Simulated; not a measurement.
Free-standing sheet of SbAs, relaxed with PBE+D3(BJ):

```yaml
crystal:
  lattice:
    - [3.82359, 0.00000, 0.00000]
    - [-1.91180, 3.31133, 0.00000]
    - [0.00000, 0.00000, 28.83262]
  periodic: [true, true, false]
  atoms:
    - { symbol: Sb, position: [0.33333, 0.66667, 0.47365] }
    - { symbol: As, position: [0.66667, 0.33333, 0.52635] }
```

The calculation used DFT PBE+D3(BJ), scalar-relativistic, plane waves, PAW. Plane waves to 420 eV, a k mesh through Γ of 9×9×1 on the computed 2-atom cell and Gaussian smearing (0.02 eV); no spin polarisation. The sheet is isolated along c (Coulomb cut-off).

```
Band gap on the sampled k points                  : 1.40 eV
Least direct gap                                  : 1.82 eV
Ionisation potential from the Kohn-Sham band edge : 5.21 eV (top face), 4.87 eV (bottom face)
Electron affinity from the Kohn-Sham band edge    : 3.81 eV (top face), 3.47 eV (bottom face)
```

Q: What does HSE06+D3(BJ) give at the same atoms (6×6×1 mesh, 420 eV)?

A: Band gap on the sampled k points 1.95 eV; least direct gap 2.53 eV; ionisation potential from the Kohn-Sham band edge 5.61 eV (top face), 5.26 eV (bottom face); electron affinity from the Kohn-Sham band edge 3.66 eV (top face), 3.30 eV (bottom face).

Q: What does r2SCAN give at the same atoms (9×9×1 mesh, 500 eV)?

A: Band gap on the sampled k points 1.68 eV; least direct gap 2.26 eV; ionisation potential from the Kohn-Sham band edge 5.49 eV (top face), 5.10 eV (bottom face); electron affinity from the Kohn-Sham band edge 3.81 eV (top face), 3.41 eV (bottom face).

Spin-orbit coupling is left out, which matters for the bands of heavy elements.

Wall time of the runs with 2 atoms in the input: r2SCAN single point, 42 s; PBE+D3(BJ) single point, 52 s; HSE06+D3(BJ) single point, 7.2 min. They ran on one thread (processor not recorded). Launch command: `dft run input.yaml --threads 1 --pin off --max-ram 3072MiB --backend cpu --events-out ev --progress --plain --runs-dir out`. This isn't a like-for-like benchmark. The program was a development build.
